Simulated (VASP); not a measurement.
# NbH2 (Fm-3m) in VASP: notebook

Runs on NbH2. Level: PBE+D3(BJ). Tasks: single point, relaxation of cell and atoms.

Program: VASP 6.6.1. These are calculated values, not measurements. Logs are shortened: lines on timing, memory, paths and dates and some standing lists are left out, and cuts for length are marked.

## (1) The crystal as given

Symmetry: Fm-3m, No. 225, cubic system. Conventional cell: a = 4.506 Å, b = 4.506 Å, c = 4.506 Å, α = 90.00°, β = 90.00°, γ = 90.00°. Nb (site symmetry m-3m) is surrounded by 8 H at 1.95 Å. H (site symmetry -43m) is surrounded by 4 Nb at 1.95 Å.

The cell comes from a database or a generator and needn't be the stable form of this composition.

## (2) Single point, PBE+D3(BJ)

Contents of INCAR:

```
PREC = Accurate ; ENCUT = 520
EDIFF = 1E-7 ; ISMEAR = 0
SIGMA = 0.1 ; LREAL = F
LASPH = T ; NELM = 100
ALGO = Normal ; ISIF = 2
LWAVE = F ; LCHARG = F
GGA = PE ; IVDW = 12
NBANDS = 14
```

Contents of KPOINTS:

```
regular mesh
0
Gamma
  18 18 18
```

Contents of POSCAR:

```
NbH2
1.0
    0.0000000000      2.2528112544      2.2528112544
    2.2528112544      0.0000000000      2.2528112544
    2.2528112544      2.2528112544      0.0000000000
Nb H
1 2
Direct
    0.0000000000      0.0000000000      0.0000000000
    0.2500000000      0.2500000000      0.2500000000
    0.7500000000      0.7500000000      0.7500000000
```

Potentials or basis: VASP PAW PBE potentials, release 64 (Nb_sv, H).

Run with:

```
$ cat potpaw_PBE.64/Nb_sv/POTCAR potpaw_PBE.64/H/POTCAR > POTCAR
$ mpirun -np 1 vasp_std > vasp.out
```

OUTCAR:

```text
PREC = Accurate
   ENCUT = 520
   EDIFF = 1E-7
   ISMEAR = 0
   LREAL = F
   LASPH = T
   NELM = 100
   ISIF = 2
   GGA = PE
   IVDW = 12
 IVDW          = 12

 ion  position               nearest neighbor table
   1  0.000  0.000  0.000-   3 1.95   3 1.95   3 1.95   2 1.95   3 1.95   2 1.95   2 1.95   2 1.95

   2  0.250  0.250  0.250-   1 1.95   1 1.95   1 1.95   1 1.95
   3  0.750  0.750  0.750-   1 1.95   1 1.95   1 1.95   1 1.95

  LATTYP: Found a face centered cubic cell.
 ALAT       =     4.5056225088

  Lattice vectors:

 A1 = (   0.0000000000,   2.2528112544,   2.2528112544)
 A2 = (   2.2528112544,   0.0000000000,   2.2528112544)
 A3 = (   2.2528112544,   2.2528112544,   0.0000000000)

Analysis of symmetry for initial positions (statically):
=====================================================================
 Subroutine PRICEL returns:
 Original cell was already a primitive cell.

 Routine SETGRP: Setting up the symmetry group for a
 face centered cubic supercell.

 Subroutine GETGRP returns: Found 48 space group operations
 (whereof 48 operations were pure point group operations)
 out of a pool of 48 trial point group operations.

The static configuration has the point symmetry O_h .

Analysis of symmetry for dynamics (positions and initial velocities):
=====================================================================
 Subroutine PRICEL returns:
 Original cell was already a primitive cell.

 Routine SETGRP: Setting up the symmetry group for a
 face centered cubic supercell.

 Subroutine GETGRP returns: Found 48 space group operations
 (whereof 48 operations were pure point group operations)
 out of a pool of 48 trial point group operations.

The dynamic configuration has the point symmetry O_h .

 Subroutine INISYM returns: Found 48 space group operations
 (whereof 48 operations are pure point group operations),
 and found     1 'primitive' translations

----------------------------------------------------------------------------------------

                                     Primitive cell

  volume of cell :      22.8667

  direct lattice vectors                    reciprocal lattice vectors
     0.000000000  2.252811254  2.252811254    -0.221944914  0.221944914  0.221944914
     2.252811254  0.000000000  2.252811254     0.221944914 -0.221944914  0.221944914
     2.252811254  2.252811254  0.000000000     0.221944914  0.221944914 -0.221944914

  length of vectors
     3.185956229  3.185956229  3.185956229     0.384419867  0.384419867  0.384419867

  position of ions in fractional coordinates (direct lattice)
     0.000000000  0.000000000  0.000000000
     0.250000000  0.250000000  0.250000000
     0.750000000  0.750000000  0.750000000

  ion indices of the primitive-cell ions
   primitive index   ion index
                 1           1
                 2           2
                 3           3

----------------------------------------------------------------------------------------

 KPOINTS: regular mesh

Automatic generation of k-mesh.
 Grid dimensions read from file:
 generate k-points for:   18   18   18

 Generating k-lattice:

  Cartesian coordinates                     Fractional coordinates (reciprocal lattice)
    -0.012330273  0.012330273  0.012330273     0.055555556  0.000000000  0.000000000
     0.012330273 -0.012330273  0.012330273     0.000000000  0.055555556  0.000000000
     0.012330273  0.012330273 -0.012330273     0.000000000  0.000000000  0.055555556

  Length of vectors
     0.021356659  0.021356659  0.021356659

  Shift w.r.t. Gamma in fractional coordinates (k-lattice)
     0.000000000  0.000000000  0.000000000

 Subroutine IBZKPT returns following result:
 ===========================================

 Found    195 irreducible k-points:

 Following reciprocal coordinates:
            Coordinates               Weight
  0.000000  0.000000  0.000000      1.000000
  0.055556  0.000000  0.000000      8.000000
  0.111111  0.000000  0.000000      8.000000
  0.166667  0.000000  0.000000      8.000000
  0.222222  0.000000  0.000000      8.000000
  0.277778  0.000000  0.000000      8.000000
[... 16 lines left out ...]
 -0.277778  0.055556  0.000000     24.000000
 -0.222222  0.055556  0.000000     24.000000
 [... further k-points ...]
   k-points           NKPTS =    195   k-points in BZ     NKDIM =    195   number of bands    NBANDS=     14
   number of dos      NEDOS =    301   number of ions     NIONS =      3
   total plane-waves  NPLWV =  13824
   dimension x,y,z NGX =    24 NGY =   24 NGZ =   24
   dimension x,y,z NGXF=    48 NGYF=   48 NGZF=   48
   ions per type =               1   2
   NGX,Y,Z   is equivalent  to a cutoff of  12.52, 12.52, 12.52 a.u.
   NGXF,Y,Z  is equivalent  to a cutoff of  25.05, 25.05, 25.05 a.u.
 SYSTEM =  unknown system
   PREC   = accura    normal or accurate (medium, high low for compatibility)
   ISTART =      0    job   : 0-new  1-cont  2-samecut
   ICHARG =      2    charge: 1-file 2-atom 10-const
   ISPIN  =      1    spin polarized calculation?
   LNONCOLLINEAR =      F non collinear calculations
   LSORBIT =      F    spin-orbit coupling
   LASPH  =      T    aspherical Exc in radial PAW
   ENCUT  =  520.0 eV  38.22 Ry    6.18 a.u.   5.92  5.92  5.92*2*pi/ulx,y,z
   NELM   =    100;   NELMIN=  2; NELMDL= -5     # of ELM steps
   EDIFF  = 0.1E-06   stopping-criterion for ELM
   LREAL  =      F    real-space projection
   EDIFFG = 0.1E-05   stopping-criterion for IOM
   NSW    =      0    number of steps for IOM
   IBRION =     -1    ionic relax: 0-MD 1-quasi-New 2-CG
   NFREE  =      0    steps in history (QN), initial steepest desc. (CG)
   ISIF   =      2    stress and relaxation
   ISYM   =      2    0-nonsym 1-usesym 2-fastsym
   POTIM  = 0.5000    time-step for ionic-motion
   TEBEG  =    0.0;   TEEND  =   0.0 temperature during run
   PSTRESS=    0.0 pullay stress
   NELECT =      15.0000    total number of electrons
   NUPDOWN=      -1.0000    fix difference up-down
   EMIN   =  10.00;   EMAX   =-10.00  energy-range for DOS
   EFERMI =   0.00;   METHOD = LEGACY
   ISMEAR =     0;   SIGMA  =   0.10  broadening in eV -4-tet -1-fermi 0-gaus
   EFERMI_NEDOS =   21; number of points for ismear=-14 and -15
   IALGO  =     38    algorithm
   IMIX   =      4    mixing-type and parameters
     AMIX     =   0.40;   BMIX     =  1.00
     AMIX_MAG =   1.60;   BMIX_MAG =  1.00
  volume/ion in A,a.u.               =       7.62        51.44
  Fermi-wavevector in a.u.,A,eV,Ry     =   1.422450  2.688041 27.529551  2.023365
  Thomas-Fermi vector in A             =   2.543153
   LORBIT       =      0    0 simple, 1 ext, 2 COOP (PROOUT), +10 PAW based schemes
   GGA     = PE    functional components
   LHFCALC =     F    Hartree Fock is set to
   AEXX    =    0.0000 exact exchange contribution
   IVDW    =    12    specifies the selected vdW correction
   LEPSILON=     F    determine dielectric tensor
   LRPA    =     F    only Hartree local field effects (RPA)
 non-spin polarized calculation
 Gauss-broadening in eV      SIGMA  =   0.10
  energy-cutoff  :      520.00
  volume of cell :       22.87
 maximum number of plane-waves:       636
   NGX = 11   NGY = 11   NGZ = 11

 number of electron      14.9999997 magnetization

 Free energy of the ion-electron system (eV)
  ---------------------------------------------------
  ext. energy  EPLUGINS =         0.00000000
  ---------------------------------------------------
  free energy    TOTEN  =       -17.70920063 eV

  energy without entropy =      -17.70442579  energy(sigma->0) =      -17.70681321

 E-fermi :  10.4540     XC(G=0): -12.2078

 val. band max:       10.4396857333   @ k =  -0.3889   0.2778   0.1111
 cond. band min:      10.4662558250   @ k =   0.2778   0.2222   0.0000
 fundamental gap:      0.0265700917
 Fermi energy:        10.4539806781

 k-point     1 :       0.0000    0.0000    0.0000
  band No.  band energies     occupation
      1     -44.9445      2.00000
      2     -20.6825      2.00000
      3     -20.6825      2.00000
      4     -20.6825      2.00000
      5      -0.4647      2.00000
      6       9.0452      2.00000
      7       9.0452      2.00000
      8       9.0452      2.00000
      9       9.1615      2.00000
     10      11.7750      0.00000
     11      11.7750      0.00000
     12      22.8668      0.00000
     13      23.9825      0.00000
     14      23.9825      0.00000

 k-point     2 :       0.0556    0.0000    0.0000
  band No.  band energies     occupation
      1     -44.9415      2.00000
      2     -20.7073      2.00000
      3     -20.6854      2.00000
      4     -20.6854      2.00000
      5      -0.3760      2.00000
      6       7.9677      2.00000
      7       9.0909      2.00000
      8       9.0909      2.00000
      9      10.3478      1.86670
     10      11.7348      0.00000
     11      11.7348      0.00000
     12      21.9634      0.00000
     13      24.1591      0.00000
     14      24.1591      0.00000

 k-point     3 :       0.1111    0.0000    0.0000
  band No.  band energies     occupation
      1     -44.9329      2.00000
      2     -20.7782      2.00000
      3     -20.6939      2.00000
      4     -20.6939      2.00000
      5      -0.1195      2.00000
      6       6.9698      2.00000
      7       9.2144      2.00000
      8       9.2144      2.00000
      9      11.6402      0.00000
     10      11.6402      0.00000
     11      11.6622      0.00000
     12      20.8195      0.00000
     13      24.6702      0.00000
     14      24.6702      0.00000
[... 324 lines left out ...]
 k-point    23 :      -0.2778    0.0556    0.0000
  band No.  band energies     occupation
      1     -44.8785      2.00000
      2     -21.1911      2.00000
      3     -20.7706      2.00000
      4     -20.7382      2.00000
      5       1.4315      2.00000
      6       4.9367      2.00000
      7       9.3939      2.00000
      8       9.5415      2.00000
      9      11.6366      0.00000
     10      12.3376      0.00000
     11      15.4708      0.00000
     12      18.7627      0.00000
     13      22.2834      0.00000
     14      25.5316      0.00000

 k-point    24 :      -0.2222    0.0556    0.0000
  band No.  band energies     occupation
      1     -44.8956      2.00000
      2     -21.0622      2.00000
      3     -20.7529      2.00000
      4     -20.7211      2.00000
      5       0.9868      2.00000
      6       5.2339      2.00000
      7       9.4622      2.00000
      8       9.5740      2.00000
      9      11.3307      0.00000
     10      11.9928      0.00000
     11      14.7267      0.00000
     12      19.0573      0.00000
     13      23.6068      0.00000
     14      25.9060      0.00000

 [... further k-points ...]

------------------------ aborting loop because EDIFF is reached ----------------------------------------

 Edisp (eV)   -0.94874

 E8    (eV) :    -0.3965

  FORCE on cell =-STRESS in cart. coord.  units (eV):
  Direction    XX          YY          ZZ          XY          YZ          ZX
  --------------------------------------------------------------------------------------
  -------------------------------------------------------------------------------------
  Total      -0.07047    -0.07047    -0.07047     0.00000    -0.00000     0.00000
  in kB      -4.93736    -4.93736    -4.93736     0.00000    -0.00000     0.00000
  external pressure =       -4.94 kB  Pullay stress =        0.00 kB

 VOLUME and BASIS-vectors are now :
 -----------------------------------------------------------------------------
  energy-cutoff  :      520.00
  volume of cell :       22.87
      direct lattice vectors                 reciprocal lattice vectors
     0.000000000  2.252811254  2.252811254    -0.221944914  0.221944914  0.221944914
     2.252811254  0.000000000  2.252811254     0.221944914 -0.221944914  0.221944914
     2.252811254  2.252811254  0.000000000     0.221944914  0.221944914 -0.221944914

 POSITION                                       TOTAL-FORCE (eV/Angst)
 -----------------------------------------------------------------------------------
      0.00000      0.00000      0.00000        -0.000000     -0.000000     -0.000000
      1.12641      1.12641      1.12641         0.000000      0.000000     -0.000000
      3.37922      3.37922      3.37922         0.000000      0.000000      0.000000
 -----------------------------------------------------------------------------------
    total drift:                               -0.000000      0.000000      0.000000

  FREE ENERGIE OF THE ION-ELECTRON SYSTEM (eV)
  ---------------------------------------------------
  free  energy   TOTEN  =       -18.6579384100 eV

  energy  without entropy=      -18.6531635740  energy(sigma->0) =      -18.65555099
```

Wall time 18 s (1 thread of Intel Xeon 6975P-C (Granite Rapids), shared host); peak memory 0.2 GiB.

Results:

* Free energy: -18.6579 eV
* Pressure: -0.5 GPa
* Band gap on the k mesh: none (metal or under the smearing width)
* Dispersion energy per atom: -0.316 eV

Levels at points of the mesh, in eV from the Fermi level:
| k point | band 5 | band 6 | band 7 | band 8 | band 9 | band 10 | band 11 | band 12 |
| --- | --- | --- | --- | --- | --- | --- | --- | --- |
| (0.00, 0.00, 0.00) | -10.92 | -1.41 | -1.41 | -1.41 | -1.29 | 1.32 | 1.32 | 12.41 |
| (0.50, 0.00, 0.00) | -8.64 | -5.01 | -1.26 | -1.26 | 2.77 | 2.77 | 5.08 | 6.46 |
| (0.50, 0.50, 0.00) | -7.80 | -5.08 | -4.52 | 2.94 | 3.02 | 3.02 | 7.33 | 7.33 |

Caveat: pairwise dispersion overbinds metals, which lowers pressure and volume.

## (3) Relaxation of cell and atoms, PBE+D3(BJ)

Contents of INCAR:

```
ALGO     = Normal         # electronic algorithm
EDIFF    = 1E-7           # SCF threshold, eV
EDIFFG   = -0.01          # ionic threshold
ENCUT    = 600            # plane-wave cutoff, eV
GGA      = PE             # functional
IBRION   = 2              # ionic algorithm
ISIF     = 3              # what is computed and relaxed
ISMEAR   = 0              # smearing method
IVDW     = 12             # dispersion correction
LASPH    = T              # aspherical terms in the spheres
LCHARG   = F              # write CHGCAR
LREAL    = F              # projectors in reciprocal space
LWAVE    = F              # write WAVECAR
NELM     = 100            # most SCF steps
NSW      = 100            # ionic steps
PREC     = Accurate       # precision mode
SIGMA    = 0.1            # smearing width, eV
```

Contents of KPOINTS:

```
k-points
0
Gamma
  18 18 18
```

Contents of POSCAR:

```
NbH2
1.0
    0.0000000000      2.2515177114      2.2515177114
    2.2515177114      0.0000000000      2.2515177114
    2.2515177114      2.2515177114      0.0000000000
Nb H
1 2
Direct
    0.0000000000      0.0000000000      0.0000000000
    0.2500000000      0.2500000000      0.2500000000
    0.7500000000      0.7500000000      0.7500000000
```

Potentials or basis: VASP PAW PBE potentials, release 64 (Nb_sv, H).

Run with:

```
$ cat potpaw_PBE.64/Nb_sv/POTCAR potpaw_PBE.64/H/POTCAR > POTCAR
$ mpirun -np 1 vasp_std > vasp.out
```

It took 32 s on 1 thread of Intel Xeon 6975P-C (Granite Rapids), shared host; peak memory 0.22 GiB.

It converged, with:

| Property | Result |
| --- | --- |
| Free energy | -18.6593 eV |
| Pressure after relaxing | -0.1 GPa |
| Band gap on the k mesh | none (metal or under the smearing width) |
| Dispersion energy per atom | -0.317 eV |

Final structure:
```
Nb H
1.0
     0.00000    2.25152    2.25152
     2.25152    0.00000    2.25152
     2.25152    2.25152    0.00000
Nb H
1 2
Direct
  0.00000 0.00000 0.00000
  0.25000 0.25000 0.25000
  0.75000 0.75000 0.75000
```

Levels at points of the mesh, in eV from the Fermi level:
| k point | band 6 | band 7 | band 8 | band 9 | band 10 | band 11 |
| --- | --- | --- | --- | --- | --- | --- |
| (0.00, 0.00, 0.00) | -1.41 | -1.41 | -1.41 | -1.30 | 1.32 | 1.32 |
| (0.50, 0.00, 0.00) | -5.01 | -1.27 | -1.27 | 2.77 | 2.77 | 5.08 |
| (0.50, 0.50, 0.00) | -5.08 | -4.53 | 2.95 | 3.03 | 3.03 | 7.34 |

Caveat: the relaxation stopped at its first step, so nothing moved; pairwise dispersion overbinds metals, which lowers pressure and volume.

## (4) Single point, PBE+D3(BJ)

This run uses another cell than the first one, of 7.95 Å³/atom, 1.043 times its volume.

Contents of INCAR:

```
PREC     = Accurate       # precision mode
ENCUT    = 520            # plane-wave cutoff, eV
EDIFF    = 1E-7           # SCF threshold, eV
ISMEAR   = 0              # smearing method
SIGMA    = 0.1            # smearing width, eV
LREAL    = F              # projectors in reciprocal space
LASPH    = T              # aspherical terms in the spheres
NELM     = 100            # most SCF steps
ALGO     = Normal         # electronic algorithm
ISIF     = 2              # what is computed and relaxed
LWAVE    = F              # write WAVECAR
LCHARG   = F              # write CHGCAR
GGA      = PE             # functional
IVDW     = 12             # dispersion correction
NBANDS   = 14             # bands
```

Contents of KPOINTS:

```
regular mesh
0
Gamma
  6 6 6
```

Contents of POSCAR:

```
NbH2
1.0
    0.0000000000      2.2845583000      2.2845583000
    2.2845583000      0.0000000000      2.2845583000
    2.2845583000      2.2845583000      0.0000000000
Nb H
1 2
Direct
    0.0000000000      0.0000000000      0.0000000000
    0.2500000000      0.2500000000      0.2500000000
    0.7500000000      0.7500000000      0.7500000000
```

Run with:

```
$ cat potpaw_PBE.64/Nb_sv/POTCAR potpaw_PBE.64/H/POTCAR > POTCAR
$ mpirun -np 1 vasp_std > vasp.out
```

Run time: 4.3 s. Hardware: 1 thread of Intel Xeon 6975P-C (Granite Rapids), shared host; peak memory 0.15 GiB.

Results (log left out):

- Free energy: -18.6670 eV
- Pressure: -8.1 GPa
- Band gap on the k mesh: none (metal or under the smearing width)
- Dispersion energy per atom: -0.303 eV

Levels at points of the mesh, in eV from the Fermi level:
```csv
k point,band 4,band 5,band 6,band 7,band 8,band 9,band 10,band 11,band 12,band 13
"(0.00, 0.00, 0.00)",-30.98,-10.43,-1.09,-1.09,-1.09,-0.97,1.49,1.49,12.41,13.59
"(0.50, 0.00, 0.00)",-31.06,-8.13,-4.75,-0.95,-0.95,2.85,2.85,5.32,6.31,12.56
"(0.50, 0.50, 0.00)",-31.20,-7.26,-4.83,-4.06,3.01,3.08,3.08,7.35,7.35,8.57
```

Caveat: the k mesh is coarse (spacing up to 0.40 Å⁻¹), so the values aren't converged; pairwise dispersion overbinds metals, which lowers pressure and volume.

## (5) Overview

| task | cell | k mesh | cutoff (eV) | mesh quality | gap on the mesh (eV) | pressure (GPa) |
| --- | --- | --- | --- | --- | --- | --- |
| single point | Fm-3m, 7.62 Å³/atom | 18 × 18 × 18 | 520 | not flagged | none | -0.5 |
| relaxation of cell and atoms | relaxed | 18 × 18 × 18 | 600 | not flagged | none | -0.1 |
| single point | Fm-3m, 7.95 Å³/atom | 6 × 6 × 6 | 520 | coarse | none | -8.1 |

Alike in all rows: level PBE+D3(BJ); potentials or basis VASP PAW PBE potentials, release 64 (Nb_sv, H); no spin polarisation; smearing gaussian 0.1 eV.

Caveats: some runs use coarse meshes; pairwise dispersion overbinds metals, which lowers pressure and volume; the relaxation stopped at its first step, so nothing moved (some runs).

Total energies depend on the potentials used, so only differences within one code and one set of settings carry meaning.
